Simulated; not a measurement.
LuSe: convergence with ecutfock ratio

Input of the first run (ecutfock ratio 1); the others differ in this setting and in those tied to it:

Contents of input.yaml:

```yaml
crystal:
  lattice:
    - [0.0, 2.788, 2.788]
    - [2.788, 0.0, 2.788]
    - [2.788, 2.788, 0.0]
  atoms:
    - { symbol: Lu, position: [0.0, 0.0, 0.0] }
    - { symbol: Se, position: [0.5, 0.5, 0.5] }
hamiltonian:
  xc: hse06
  pseudopotentials: { kind: paw }
kpoints:
  mp_grid: { grid: [4, 4, 4] }
scf:
  occupations: { method: fermi_dirac, width: 0.05 }
  exx: { ecutfock_ratio: 1 }
output:
  forces: true
  stress: true
  eigenvalues: true
```

Potentials or basis: built-in PAW.

Run with:

```bash
$ dft run input.yaml --threads 2 --pin off --max-ram 5632MiB --backend cpu --events-out ev --progress --plain --runs-dir out
```

Hardware: 2 threads of Arm Neoverse V2, with other jobs on the host.

**Question.** The values tried are 1, 2, 3, 4, loosest first. From which on does the energy stay within 1 meV/atom of the tightest run that finished?

**Answer.** From 2 on.

| ecutfock ratio | energy less the tightest run, at zero smearing (meV/atom) | SCF cycles | CPU time (s) | peak memory (GiB) |
| --- | --- | --- | --- | --- |
| 1 | 22.82 | 21 | 16 | 0.61 |
| 2 | 0.09 | 21 | 17 | 0.65 |
| 3 | 0.00 | 21 | 19 | 0.7 |
| 4 | 0.00 | 21 | 20 | 0.76 |

The tightest run that finished is the yardstick and may itself not be fully converged.

Caveat, for the tightest run too: the k mesh is coarse (spacing up to 0.49 Å⁻¹), so the values aren't converged, least of all with exact exchange. Spin-orbit coupling is left out, which matters for the levels of Lu.
